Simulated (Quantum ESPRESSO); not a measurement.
# BaTi2Bi2O (P4/mmm) in Quantum ESPRESSO: further runs, part 2 of 2

Quantum ESPRESSO 7.5. Earlier steps stand in the parts before.

### Step 3. Single point, LDA, 23.10 Å³/atom

pw.in

```
&CONTROL
  calculation = 'scf'
  prefix = 'pwscf'
  outdir = './tmp'
  pseudo_dir = './pseudo'
  tstress = .true.
  disk_io = 'nowf'
/
&SYSTEM
  ibrav = 0
  nat = 6
  ntyp = 4
  ecutwfc = 84
  nbnd = 46
  occupations = 'smearing'
  smearing = 'fd'
  degauss = 0.00367493
/
&ELECTRONS
  conv_thr = 1.2d-09
  electron_maxstep = 120
  mixing_beta = 0.5
/
ATOMIC_SPECIES
Bi   208.9804 Bi.upf
Ba   137.3270 Ba.upf
Ti    47.8670 Ti.upf
O     15.9990 O.upf
CELL_PARAMETERS angstrom
   4.0313044274    0.0000000000    0.0000000000
   0.0000000000    4.0313044274    0.0000000000
   0.0000000000    0.0000000000    8.5295285735
ATOMIC_POSITIONS crystal
Bi     0.0000000000    0.0000000000    0.7524360000
Bi     0.0000000000    0.0000000000    0.2475640000
Ba     0.5000000000    0.5000000000    0.5000000000
Ti     0.5000000000    0.0000000000    0.0000000000
Ti     0.0000000000    0.5000000000    0.0000000000
O      0.5000000000    0.5000000000    0.0000000000
K_POINTS automatic
7 7 3 0 0 0
```

Potentials or basis: PseudoDojo 0.4.1 SR LDA standard.

The run is started by

```
> OMP_NUM_THREADS=1 mpirun -n 2 pw.x -nk 2 -in pw.in > pw.out
```

Wall time 72 s (2 MPI ranks of Intel Xeon 6975P-C (Granite Rapids), shared host); peak memory 0.48 GiB.

It converged, with:

```yaml
Free_energy: -8909.7517 eV
Pressure: -1.7 GPa
Band_gap_on_the_k_mesh: none (metal or under the smearing width)
```

Caveat: this release of the barium file is off; spin-orbit coupling is left out, which moves the levels of the heavy elements; semilocal functionals often make such compounds metallic where correlation or magnetic order opens a gap, which also shifts bond lengths.

### Step 4. Single point, LDA, 23.59 Å³/atom

pw.in, as its differences from that of step 3:

```diff
@@ -29,5 +29,5 @@
 CELL_PARAMETERS angstrom
-   4.0313044274    0.0000000000    0.0000000000
-   0.0000000000    4.0313044274    0.0000000000
-   0.0000000000    0.0000000000    8.5295285735
+   4.0596948306    0.0000000000    0.0000000000
+   0.0000000000    4.0596948306    0.0000000000
+   0.0000000000    0.0000000000    8.5895976553
 ATOMIC_POSITIONS crystal
```

The run is started by

```
> OMP_NUM_THREADS=1 mpirun -n 2 pw.x -nk 2 -in pw.in > pw.out
```

Wall time 84 s (2 MPI ranks of Intel Xeon 6975P-C (Granite Rapids), shared host); peak memory 0.52 GiB.

Results (log left out):

| Item | Value |
| --- | --- |
| Free energy | -8909.7059 eV |
| Pressure | -3.3 GPa |
| Band gap on the k mesh | none (metal or under the smearing width) |

Caveat: this release of the barium file is off; spin-orbit coupling is left out, which moves the levels of the heavy elements; semilocal functionals often make such compounds metallic where correlation or magnetic order opens a gap, which also shifts bond lengths.

### Step 5. Single point, LDA, 24.09 Å³/atom

pw.in, as its differences from that of step 4:

```diff
@@ -29,5 +29,5 @@
 CELL_PARAMETERS angstrom
-   4.0596948306    0.0000000000    0.0000000000
-   0.0000000000    4.0596948306    0.0000000000
-   0.0000000000    0.0000000000    8.5895976553
+   4.0876936107    0.0000000000    0.0000000000
+   0.0000000000    4.0876936107    0.0000000000
+   0.0000000000    0.0000000000    8.6488381318
 ATOMIC_POSITIONS crystal
```

The run is started by

```
> OMP_NUM_THREADS=1 mpirun -n 2 pw.x -nk 2 -in pw.in > pw.out
```

Run time: 77 s. Hardware: 2 MPI ranks of Intel Xeon 6975P-C (Granite Rapids), shared host; peak memory 0.5 GiB.

Results (log left out):

* Free energy: -8909.6317 eV
* Pressure: -4.7 GPa
* Band gap on the k mesh: none (metal or under the smearing width)

Caveat: this release of the barium file is off; spin-orbit coupling is left out, which moves the levels of the heavy elements; semilocal functionals often make such compounds metallic where correlation or magnetic order opens a gap, which also shifts bond lengths.

### Step 6. Single point, LDA, 24.58 Å³/atom

pw.in, as its differences from that of step 5:

```diff
@@ -29,5 +29,5 @@
 CELL_PARAMETERS angstrom
-   4.0876936107    0.0000000000    0.0000000000
-   0.0000000000    4.0876936107    0.0000000000
-   0.0000000000    0.0000000000    8.6488381318
+   4.1153140000    0.0000000000    0.0000000000
+   0.0000000000    4.1153140000    0.0000000000
+   0.0000000000    0.0000000000    8.7072780000
 ATOMIC_POSITIONS crystal
```

Potentials or basis: PseudoDojo 0.4.1 SR LDA standard.

The run is started by

```
> OMP_NUM_THREADS=1 mpirun -n 2 pw.x -nk 2 -in pw.in > pw.out
```

It took 78 s on 2 MPI ranks of Intel Xeon 6975P-C (Granite Rapids), shared host; peak memory 0.54 GiB.

It converged, with:

* Free energy: -8909.5323 eV
* Pressure: -6.0 GPa
* Band gap on the k mesh: none (metal or under the smearing width)

Caveat: this release of the barium file is off; spin-orbit coupling is left out, which moves the levels of the heavy elements; semilocal functionals often make such compounds metallic where correlation or magnetic order opens a gap, which also shifts bond lengths.

### Step 7. Single point, LDA, 25.07 Å³/atom

pw.in, as its differences from that of step 6:

```diff
@@ -29,5 +29,5 @@
 CELL_PARAMETERS angstrom
-   4.1153140000    0.0000000000    0.0000000000
-   0.0000000000    4.1153140000    0.0000000000
-   0.0000000000    0.0000000000    8.7072780000
+   4.1425685294    0.0000000000    0.0000000000
+   0.0000000000    4.1425685294    0.0000000000
+   0.0000000000    0.0000000000    8.7649437733
 ATOMIC_POSITIONS crystal
```

The run is started by

```
> OMP_NUM_THREADS=1 mpirun -n 2 pw.x -nk 2 -in pw.in > pw.out
```

Wall time 87 s (2 MPI ranks of Intel Xeon 6975P-C (Granite Rapids), shared host); peak memory 0.54 GiB.

Results (log left out):

```yaml
Free_energy: -8909.4106 eV
Pressure: -7.2 GPa
Band_gap_on_the_k_mesh: none (metal or under the smearing width)
```

Caveat: this release of the barium file is off; spin-orbit coupling is left out, which moves the levels of the heavy elements; semilocal functionals often make such compounds metallic where correlation or magnetic order opens a gap, which also shifts bond lengths.

### Step 8. Single point, LDA, 25.56 Å³/atom

pw.in, as its differences from that of step 7:

```diff
@@ -29,5 +29,5 @@
 CELL_PARAMETERS angstrom
-   4.1425685294    0.0000000000    0.0000000000
-   0.0000000000    4.1425685294    0.0000000000
-   0.0000000000    0.0000000000    8.7649437733
+   4.1694690788    0.0000000000    0.0000000000
+   0.0000000000    4.1694690788    0.0000000000
+   0.0000000000    0.0000000000    8.8218605874
 ATOMIC_POSITIONS crystal
```

The run is started by

```
> OMP_NUM_THREADS=1 mpirun -n 2 pw.x -nk 2 -in pw.in > pw.out
```

It took 83 s on 2 MPI ranks of Intel Xeon 6975P-C (Granite Rapids), shared host; peak memory 0.56 GiB.

The run converged. Its results:

```
Free energy            : -8909.2690 eV
Pressure               : -8.2 GPa
Band gap on the k mesh : none (metal or under the smearing width)
```

Caveat: this release of the barium file is off; spin-orbit coupling is left out, which moves the levels of the heavy elements; semilocal functionals often make such compounds metallic where correlation or magnetic order opens a gap, which also shifts bond lengths.

### Step 9. Single point, LDA, 26.05 Å³/atom

pw.in, as its differences from that of step 8:

```diff
@@ -29,5 +29,5 @@
 CELL_PARAMETERS angstrom
-   4.1694690788    0.0000000000    0.0000000000
-   0.0000000000    4.1694690788    0.0000000000
-   0.0000000000    0.0000000000    8.8218605874
+   4.1960269227    0.0000000000    0.0000000000
+   0.0000000000    4.1960269227    0.0000000000
+   0.0000000000    0.0000000000    8.8780522972
 ATOMIC_POSITIONS crystal
```

Potentials or basis: PseudoDojo 0.4.1 SR LDA standard.

The run is started by

```
> OMP_NUM_THREADS=1 mpirun -n 2 pw.x -nk 2 -in pw.in > pw.out
```

Run time: 86 s. Hardware: 2 MPI ranks of Intel Xeon 6975P-C (Granite Rapids), shared host; peak memory 0.56 GiB.

The run converged. Its results:

- Free energy: -8909.1098 eV
- Pressure: -9.1 GPa
- Band gap on the k mesh: none (metal or under the smearing width)

Caveat: this release of the barium file is off; spin-orbit coupling is left out, which moves the levels of the heavy elements; semilocal functionals often make such compounds metallic where correlation or magnetic order opens a gap, which also shifts bond lengths.

### Step 10. Equation of state, LDA

No new run: the results of the series are fitted here.

What came out:

```yaml
Equilibrium_volume: "22.66 Å³/atom (rough: see the caveat)"
Bulk_modulus_at_fixed_shape_and_positions: 89 GPa (rough)
```

Energy against volume, from the lowest point:
| volume (Å³/atom) | energy (meV/atom) |
| --- | --- |
| 23.103 | 0.00 |
| 23.594 | 7.65 |
| 24.086 | 20.01 |
| 24.577 | 36.57 |
| 25.069 | 56.86 |
| 25.561 | 80.45 |
| 26.052 | 106.99 |

Caveat: this release of the barium file is off; the minimum lies near or beyond the end of the volumes run; the cell was scaled at fixed shape and fractional positions, which overstates the stiffness of a crystal with free parameters, most of all of layers and chains; spin-orbit coupling is left out, which moves the levels of the heavy elements.
